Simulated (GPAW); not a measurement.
Write an ASE script for GPAW 26.7.0 that does the following.

```yaml
Task: equation of state
Functional: PBEsol
Potentials_or_basis: PAW data sets generated in the run's folder for this functional
Cutoff: 600 eV
Basis: pw
k_mesh: 6 × 6 × 3
Occupations: fermi-dirac, width 0.05 eV
Spin: no spin polarisation
Maxiter: 150
Eos_scales: "[0.94, 0.96, 0.98, 1.0, 1.02, 1.04, 1.06]"
```

The system is CaHCl.

```
Ca Cl H
1.0
     3.85100    0.00000    0.00000
     0.00000    3.85100    0.00000
     0.00000    0.00000    6.86100
Ca Cl H
2 2 2
Direct
  0.50000 0.00000 0.85400
  0.00000 0.50000 0.14600
  0.50000 0.00000 0.30500
  0.00000 0.50000 0.69500
  0.50000 0.50000 0.00000
  0.00000 0.00000 0.00000
```

The input as run:

run.py

```python
from ase import Atoms
from ase.eos import EquationOfState
from ase.io import Trajectory
from ase.units import GPa
from gpaw import GPAW, PW, setup_paths

setup_paths.insert(0, '.')

atoms = Atoms(['Ca', 'Ca', 'Cl', 'Cl', 'H', 'H'],
              cell=[[3.851, 0.0, 0.0],
                    [0.0, 3.851, 0.0],
                    [0.0, 0.0, 6.861]],
              scaled_positions=[[0.5, 0.0, 0.854],
                                [0.0, 0.5, 0.146],
                                [0.5, 0.0, 0.305],
                                [0.0, 0.5, 0.695],
                                [0.5, 0.5, 0.0],
                                [0.0, 0.0, 0.0]],
              pbc=True)

traj = Trajectory('eos.traj', 'w')
volumes, energies = [], []
for x in [0.94, 0.96, 0.98, 1.0, 1.02, 1.04, 1.06]:
    a = atoms.copy()
    a.set_cell(atoms.cell * x**(1 / 3), scale_atoms=True)
    calc = GPAW(mode=PW(600),
                xc='PBEsol',
                kpts={'size': (6, 6, 3), 'gamma': True},
                occupations={'name': 'fermi-dirac', 'width': 0.05},
                nbands=33,
                convergence={'density': 1e-05, 'energy': 1e-05},
                maxiter=150,
                txt=f'eos-{x:.2f}.txt')
    a.calc = calc
    energies.append(a.get_potential_energy(force_consistent=True))
    volumes.append(a.get_volume())
    p = -a.get_stress()[:3].mean() / GPa
    calc.write(f'eos-{x:.2f}.gpw')
    traj.write(a)
    print(f'{x:.2f} {volumes[-1]:10.4f} A^3 {energies[-1]:14.6f} eV {p:9.3f} GPa', flush=True)

v0, e0, B = EquationOfState(volumes, energies, eos='birchmurnaghan').fit()
print(f'V0 = {v0:.4f} A^3, E0 = {e0:.6f} eV, B0 = {B / GPa:.2f} GPa')
```

Potentials or basis: PAW data sets generated in the run's folder for this functional, pw.

Run with:

```sh
$ gpaw-setup -f PBEsol Ca Cl H
$ OMP_NUM_THREADS=1 python run.py
```

Results of the run:

- Equilibrium volume: 17.69 Å³/atom
- Bulk modulus at fixed shape and positions: 42 GPa
- Pressure derivative of the bulk modulus: 4.0

Caveat: the cell was scaled at fixed shape and fractional positions, which overstates the stiffness of a crystal with free parameters, most of all of layers and chains.

It took 4.6 min on 1 thread of Arm Neoverse V2 (shared host), peak memory 0.4 GiB.
